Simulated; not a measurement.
# HgPt: frozen-core PAW against all-electron methods

```xyz
2
Lattice="2.9206 0.0000 0.0000 0.0000 2.9206 0.0000 0.0000 0.0000 3.7602" Properties=species:S:1:pos:R:3 pbc="T T T"
Hg    0.0000    0.0000    0.0000
Pt    1.4603    1.4603    1.8801
```

Atom numbers follow the list: Hg1, Pt2.

The geometry is COD entry 1523215, unchecked; take it as a test cell. The listed cell was then made from it by scaling, straining or moving an atom.

Spin–orbit coupling is left out, though it moves levels of the heavy atoms by tenths of an eV or more.

Methods: DFT, PBE, PAW with the program's default frozen-core files, scalar-relativistic; DFT, PBE, all-electron LAPW, scalar-relativistic.

For PAW: a Γ-centred 12×12×10 k mesh, Fermi–Dirac smearing of 0.03 eV, cutoff 420 eV, no spin polarisation. LAPW targets a basis error of 0.5 meV/atom. The runs share mesh, smearing and spin set-up. Plane-wave (PAW) pressures include the program's estimate of the Pulay term.

Stress and pressure are positive in compression.

The change that made this cell: volume scaled by 0.95.

PAW results:

| quantity | PAW |
| --- | --- |
| pressure (GPa) | 24.32 |
| stress xx (GPa) | 23.98 |
| stress zz (GPa) | 25.00 |

Q: What does full-potential LAPW give for the same quantities?

A: 
```csv
quantity,LAPW
pressure (GPa),24.27
stress xx (GPa),23.93
stress zz (GPa),24.97
```

Cost: of two timed runs behind this (inputs of 2 atoms), the shorter took 10 s of wall time and the longer 1.7 min, on one thread (processor not recorded). Launch command: `dft run input.yaml --threads 1 --pin off --max-ram 2048MiB --backend cpu --events-out ev --progress --plain --runs-dir out`. The program was a development build.
